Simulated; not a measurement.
SnH4Cl2O2: Electrostatic potentials at the O nuclei

Cell: a Materials Project structure (computed, not necessarily an observed phase).

Space group P2_1/c (No. 14); a = 9.2493, b = 7.2235, c = 8.9985 Å, β = 114.21°.

| site | Wyckoff | site symmetry | x | y | z |
| --- | --- | --- | --- | --- | --- |
| Sn | 4e | 1 | 0.6201 | 0.2448 | 0.9654 |
| H5 | 4e | 1 | 0.8984 | 0.4698 | 0.0944 |
| H9 | 4e | 1 | 0.9503 | 0.2993 | 0.0148 |
| H13 | 4e | 1 | 0.0095 | 0.2487 | 0.7948 |
| H17 | 4e | 1 | 0.1564 | 0.2087 | 0.9620 |
| Cl21 | 4e | 1 | 0.7172 | 0.0084 | 0.8156 |
| Cl25 | 4e | 1 | 0.6924 | 0.9980 | 0.1963 |
| O29 | 4e | 1 | 0.8935 | 0.3308 | 0.0862 |
| O33 | 4e | 1 | 0.0677 | 0.2957 | 0.9077 |

One atom of each set is listed.

Level of theory: DFT, PBE, plane waves and PAW, scalar-relativistic, 420 eV cutoff, Γ-centred 3×3×3 k-points, Fermi–Dirac smearing 0.02 eV.

The potential at a nucleus is that of all electrons and the other nuclei. A higher potential binds the core electrons more strongly, so differences between sites of one element are the initial-state part of core-level shifts.

**Question.** Rank the O sites by the potential at the nucleus, lowest first, and give each against the lowest.
A. O29: 2 H at 1.01 Å, angle 105°; also 1 H at 1.83 Å, 1 Sn at 2.39 Å
B. O33: 2 H at 0.99 Å, angle 106°; also 2 H at 1.72 Å

**Answer.** B (0.00 V), A (0.16 V).

The largest force is 0.4 eV/Å, so the atoms aren't at the calculated equilibrium and relaxing them would move these values.

The run behind this (36 atoms in its input) took 81 s of wall time on one thread of Arm Neoverse V2. Command: `dft run input.yaml --threads 1 --pin off --max-ram 2560MiB --backend cpu --events-out ev --progress --plain --runs-dir out`. The host was shared with other jobs. The program was a development build.
